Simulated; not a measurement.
LaP:

```xyz
2
Lattice="0.0000 3.0125 3.0125 3.0125 0.0000 3.0125 3.0125 3.0125 0.0000" Properties=species:S:1:pos:R:3 pbc="T T T"
La    0.0000    0.0000    0.0000
P     3.0125    3.0125    3.0125
```

Below is the output of the program for this cell. Logs are shortened: lines on timing, memory, paths and dates and some standing lists are left out, and cuts for length are marked.

```text
Warning: RAYON_NUM_THREADS=2 ignored (pool sized by the plan → 2); use --threads N
scf.n_extra_bands = 6 over 8 filled bands (N_el = 16.0): the run solves 14 bands
Engine: dft, aarch64-unknown-linux-gnu
Pseudopotentials: kind: paw
Pseudopotential: La, paw, valence charge 11, recommended cutoff 420 eV (normal), La.paw
Pseudopotential: P, paw, valence charge 5, recommended cutoff 420 eV (normal), P.paw
Functional definition: RPBE
  parameter kappa = 0.804
  parameter beta = 0.06672455060314922
  exchange = rpbe_x(kappa = kappa, mu = beta*pi^2/3)
  correlation = pbe_c(beta = beta)
Crystal: 2 atoms, lattice volume = 54.678 Å³
Basis set: ecut = 420 eV, 1067 PW (Γ), exchange–correlation on 60×60×60 points (8 copies of the dense FFT grid, shifted against one another)
Bands: 14, of which v1, the nominal top of the filled ones, is band 8 counted from 1 (7 counted from 0)
Symmetry: 48 space group operations
Space group: Fm-3m (ITA 225), of the structure as read, at distance tolerance 3.8e-5 Å
k-points: 29 of 512
Non-local potential: La, projectors of the file, l = 0: 3, l = 1: 2, l = 2: 2, l = 3: 3
Non-local potential: P, projectors of the file, l = 0: 2, l = 1: 2, l = 2: 2
PAW form: soft (Blöchl's): semilocal exchange-correlation on the pseudo side does not see the compensation charge
PAW frozen core: La, regenerated for the run's functional, and the local potential with it (the file was generated under x = pbe(κ = 0.804, μ = 0.2195149727645171), c = pbe(β = 0.06672455060314922))
PAW frozen core: P, regenerated for the run's functional, and the local potential with it (the file was generated under x = pbe(κ = 0.804, μ = 0.2195149727645171), c = pbe(β = 0.06672455060314922))
PAW one-centre angular grid: La, 590 points (default); XC on 64 Gauss nodes
PAW one-centre angular grid: P, 110 points (default); XC on 64 Gauss nodes
Initial density: superposition of atomic densities (neutral atoms: chi_scale 0, normalization atom), corrected by the library's trained network
Initial wavefunctions: pseudopotential atomic-orbital guess
Functional: x = rpbe, c = pbe(β = 0.06672455060314922)
SCF iter   1: F=—  HF=-7021.864936 eV  |F-HF|=—  |Δ(HF+E_count)|=         —  Δρ=1.87e-3  dr2=2.45e-3  ethr=1.77e-3  ⟨swp⟩=5.8  Hψ=2120  notcnv=0
preconditioner: auto → Kerker (q_TF=auto, 2.223 Å⁻¹)  [metal: Δε(μ)=0.104 eV  Ē_g=11.149 eV  σ=0.050 eV  W_gap=0.47  n_scr=14 (ndim 8)  ℏωp=18.8 eV  f_vac=0.000  D(μ)=0.20/eV (n_scr^D=0)]
SCF iter   2: F=—  HF=-7021.864195 eV  |F-HF|=—  |Δ(HF+E_count)|=   7.41e-4  Δρ=1.11e-3  dr2=7.48e-4  ethr=1.53e-5  ⟨swp⟩=2.0  Hψ=979  notcnv=0  defer=25
SCF iter   3: F=—  HF=-7021.864257 eV  |F-HF|=—  |Δ(HF+E_count)|=   6.13e-5  Δρ=2.59e-4  dr2=3.55e-5  ethr=4.68e-6  ⟨swp⟩=2.7  Hψ=575  notcnv=0  defer=25
SCF iter   4: F=—  HF=-7021.864270 eV  |F-HF|=—  |Δ(HF+E_count)|=   1.30e-5  Δρ=6.86e-5  dr2=3.14e-6  ethr=2.22e-7  ⟨swp⟩=2.6  Hψ=589  notcnv=0  defer=25
SCF iter   5: F=—  HF=-7021.864273 eV  |F-HF|=—  |Δ(HF+E_count)|=   3.30e-6  Δρ=1.92e-5  dr2=2.22e-7  ethr=1.96e-8  ⟨swp⟩=2.0  Hψ=507  notcnv=0  defer=25
SCF iter   6: F=-7021.864273 eV  HF=-7021.864273 eV  |F-HF|=8.00e-9  |Δ(HF+E_count)|=   2.91e-7  Δρ=4.82e-6  dr2=1.82e-8  ethr=6.25e-10  ⟨swp⟩=8.1  Hψ=2076  notcnv=0
SCF 1 converged in 6 iterations: F = -7021.864273 eV  dr2 = 1.82e-8
  greatest PAW one-centre occupation: 0.972 electrons in one spin orbital (limit 2), on the La atom at site 0 (counted from 0), in its partial waves of l = 0
NSCF: frozen V_eff on 142 k-points
SCF converged after 6 iterations
Free energy (F): -7021.864273 eV
Harris-Foulkes:  -7021.864273 eV  (|F-HF|=8.00e-9)
Internal energy: -7021.862416 eV  (E = F + TS)
E sigma→0 (E₀):  -7021.863345 eV
Entropy (-TS):   -0.001857 eV (-0.928 meV/atom)
Fermi energy:    9.108256 eV
--- Per-component energies (eV) ---
  E_band       = -36.209902
  E_kinetic    = 261.819733
  E_local      = -390.288610  (includes V_loc(G=0)·N_el)
  E_nonlocal   = 128.505543
  E_hartree    = 121.462716
  E_xc         = -201.623082
  E_vxc        = -208.727442  (∫ρ·V_xc dr)
  E_paw        = -5998.492572  (= ΣΔE_a)
  E_vpaw       = -70.443310  (= ΣTr[D̂ρ^β])
  E_aug_tail   = 0.000003  (compensation charges beyond the density's cutoff)
  E_ewald      = -943.159428
  E_core_change = -0.086719  (= ΣΔE_core)
  E_smearing   = -0.001857  (= −TS)
  E_closure    = 0.000000  (closes the sum)
  Σ components = -7021.864273   (vs F -7021.864273, Δ=0.00e0)
--- Forces (eV/Å), atoms counted from 1 ---
  atom   1  La    -0.00000000     0.00000000     0.00000000
  atom   2  P      0.00000000    -0.00000000     0.00000000
  max |Σ_I F_I| component: 5.65e-30 eV/Å
--- Stress (GPa, compression-positive) ---
        2.769264       0.000000      -0.000000
        0.000000       2.769264       0.000000
       -0.000000       0.000000       2.769264
  P = ⅓ Tr σ = 2.7693 GPa (27.693 kbar)
--- Band table (eV; the first three rows and the last of 29) ---
  k-point 0: bands = ["-22.6983", "-6.2316", "-6.2316", "-6.2316", "-0.0882", "9.1478", "9.1478", "9.1478", "10.9065", "10.9065", "10.9065", "11.7026", "11.7167", "11.7167"]
  k-point 1: bands = ["-22.6913", "-6.3438", "-6.2390", "-6.2390", "0.1183", "8.4921", "8.7269", "8.7269", "10.8964", "11.1060", "11.1060", "11.8971", "11.9193", "11.9193"]
  k-point 2: bands = ["-22.6744", "-6.5946", "-6.2567", "-6.2567", "0.6210", "7.3454", "8.0486", "8.0486", "11.0200", "11.5135", "11.5135", "12.0525", "12.0525", "12.0987"]
  k-point 28: bands = ["-22.6350", "-6.5781", "-6.5781", "-6.4815", "0.6819", "7.4023", "8.0981", "8.0981", "11.3014", "11.3014", "12.0323", "12.0323", "12.0867", "12.1646"]
```

What input gives this log?

Band structure with RPBE, no spin polarisation. The files as run (others can give the same):

input.yaml
```yaml
crystal:
  lattice:
    - [0.0, 3.0125, 3.0125]
    - [3.0125, 0.0, 3.0125]
    - [3.0125, 3.0125, 0.0]
  atoms:
    - { symbol: La, position: [0.0, 0.0, 0.0] }
    - { symbol: P, position: [0.5, 0.5, 0.5] }
hamiltonian:
  xc: rpbe
  pseudopotentials: { kind: paw }
kpoints:
  mp_grid: { grid: [8, 8, 8] }
  band_path:
    path:
      - [[0.0, 0.0, 0.0], [0.5, 0.0, 0.5], [0.5, 0.25, 0.75], [0.375, 0.375, 0.75], [0.0, 0.0, 0.0], [0.5, 0.5, 0.5], [0.625, 0.25, 0.625], [0.5, 0.25, 0.75], [0.5, 0.5, 0.5], [0.375, 0.375, 0.75]]
      - [[0.625, 0.25, 0.625], [0.5, 0.0, 0.5]]
    npoints: 14
scf:
  occupations: { method: fermi_dirac, width: 0.05 }
  n_extra_bands: 6
output:
  forces: true
  stress: true
  eigenvalues: true
  fatbands: false
```

Potentials or basis: built-in PAW.
The run is started by
```sh
$ dft run input.yaml --threads 2 --pin off --max-ram 5632MiB --backend cpu --events-out ev --progress --plain --runs-dir out
```

Caveat: spin-orbit coupling is left out, which moves the levels of the heavy elements; the PAW data sets come from PBE, with cores solved anew for the run's functional, which leaves a small shift of forces and pressure.

Cost: the RPBE band structure behind this (2 atoms in its input) needed 1.5 s of wall time on 2 threads of Arm Neoverse V2, with a peak memory of 0.32 GiB. The host was shared, and the program was a development build.
